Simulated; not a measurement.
SnO₂: Si on a Sn site

All numbers below come from DFT PBE, scalar-relativistic, plane waves, PAW. Run with 420 eV cutoff, 2×2×2 k-mesh, shifted by half a step, Gaussian smearing of 0.01 eV, collinear spin in charge +1, -1 alone.

Host crystal, relaxed:

```cif
data_structure
_symmetry_space_group_name_H-M 'P 1'
_symmetry_Int_Tables_number 1
_cell_length_a 4.8265
_cell_length_b 4.8284
_cell_length_c 3.2382
_cell_angle_alpha 90.000
_cell_angle_beta 90.000
_cell_angle_gamma 90.000
_cell_volume 75.46
loop_
_atom_site_label
_atom_site_type_symbol
_atom_site_fract_x
_atom_site_fract_y
_atom_site_fract_z
_atom_site_occupancy
Sn1 Sn 0.50000 0.50000 0.50000 1
Sn2 Sn 0.00000 0.00000 0.00000 1
O1 O 0.30650 0.30666 0.00000 1
O2 O 0.80650 0.19334 0.50000 1
O3 O 0.19350 0.80666 0.50000 1
O4 O 0.69350 0.69334 0.00000 1
```

Supercell of 48 atoms, rows in host cell vectors: 1 1 2; 1 -1 -2; -1 1 -2. Atoms relax at the host's cell, keeping the symmetry that the supercell leaves at the site. The cell is small, so energies carry finite-size errors of tenths of an eV. The host's Kohn–Sham gap is 0.68 eV. Atoms are taken from and returned to the elements' standard states. Charged cells are corrected for image charges with the computed static dielectric tensor (mean 13.0) and aligned with the host's potential at far atoms (alignment terms reach 0.40 eV; the program doubts the alignment in some charges, where it is up to 0.40 eV). No band-filling term is added, and the Fermi level counts from the host's valence band top.

Defect: Si on a Sn site at (0.500, 0.500, 0.500) of the host cell.

Task: What is the formation energy of the neutral defect?

Result: -1.50 eV.

Task: Does the neutral defect carry a moment, and how do its surroundings relax?

Result: The neutral run had no spin polarisation, so a moment wasn't tested. The nearest neighbours before are 6 O at 2.09 Å; after relaxation the atoms near the site are 4 O at 1.87 Å, 2 O at 1.91 Å; the largest move is 0.22 Å.

Task: Charges +1, 0, -1 were computed. Which is stable where in the gap?

Result: Among the charges computed the stable one is 0 at the valence band top and stays so across the gap. In charge +1, -1 the extra carrier would gain by moving to a band edge of the host, so it isn't bound in the gap. In charge -1 the cell has partly filled bands: a level of the defect may be part filled, the carrier may sit in the host's bands, or levels may cross between the k points, so transitions that involve it are doubtful. Levels between neighbouring charges: (+1/0) -0.14 eV, (0/-1) 1.89 eV.

Time and hardware: 7 of the runs behind this (inputs of 2 to 48 atoms) took 1.4 s to 3 min of wall time each (median 39 s), on 1 to 4 threads of Arm Neoverse V1 or Intel Xeon Platinum 8488C (Sapphire Rapids), where recorded. Among them: PBE single point, 14 s on 4 threads; PBE relaxation (3 runs), 66 s to 3 min each on 4 threads. Launch command of the longest: `dft run input.yaml --threads 4 --pin off --max-ram 6144MiB --backend cpu --events-out ev --progress --plain --runs-dir out`. Each time covers all that its run computed. Some machines were shared with other jobs. The program was a development build.
